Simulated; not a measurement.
All cells below were computed with PBE (plane-wave PAW, no spin polarisation, atoms fixed as given).

Problem. Rank them by formation energy per atom at these unrelaxed geometries, against the elements' usual phases, most negative first.
A.
ZrS (420 eV, 9×9×6 mesh on the cell that ran, as a rule the primitive one, fermi-dirac 0.0184 eV)
Space group P4/nmm:1 (No. 129). a = 3.581 Å, b = 3.581 Å, c = 6.365 Å, α = 90.00°, β = 90.00°, γ = 90.00°
| atom | site | symmetry | x | y | z |
| --- | --- | --- | --- | --- | --- |
| Zr | 2c | 4mm | 0.0000 | 0.5000 | 0.1900 |
| S | 2c | 4mm | 0.0000 | 0.5000 | 0.6900 |
B.
ThN (420 eV, 11×11×11 mesh on the cell that ran, as a rule the primitive one, fermi-dirac 0.1 eV)
Space group Fm-3m (No. 225). a = 5.197 Å, b = 5.197 Å, c = 5.197 Å, α = 90.00°, β = 90.00°, γ = 90.00°
```
atom  site  symmetry       x       y       z
  Th    4b      m-3m  0.5000  0.0000  0.0000
   N    4a      m-3m  0.0000  0.0000  0.0000
```
C.
ZrMo2 (420 eV, 6×6×6 mesh on the cell that ran, as a rule the primitive one, methfessel-paxton 0.0192 eV)
Space group Fd-3m:1 (No. 227). a = 7.643 Å, b = 7.643 Å, c = 7.643 Å, α = 90.00°, β = 90.00°, γ = 90.00°
```tsv
atom	site	symmetry	x	y	z
Zr	8b	-43m	0.0000	0.0000	0.5000
Mo	16c	.-3m	0.1250	0.1250	0.1250
```

Solution. B (-1.54 eV), A (-1.37 eV), C (-0.14 eV).

Origins: ThN, a database entry at a rescaled volume; ZrMo2, a known structure type with other elements, at an estimated volume; ZrS, a database entry at a rescaled volume. Caveats for one or more cells: many states at the Fermi level without spin polarisation, so a magnetic state may lie lower.

Timing: 3 timed runs behind this (inputs of 2 to 6 atoms) took 11 to 64 s of wall time each, on one thread of Intel Xeon Platinum 8375C (Ice Lake), where recorded. Some hosts were shared with other jobs. The program was a development build.
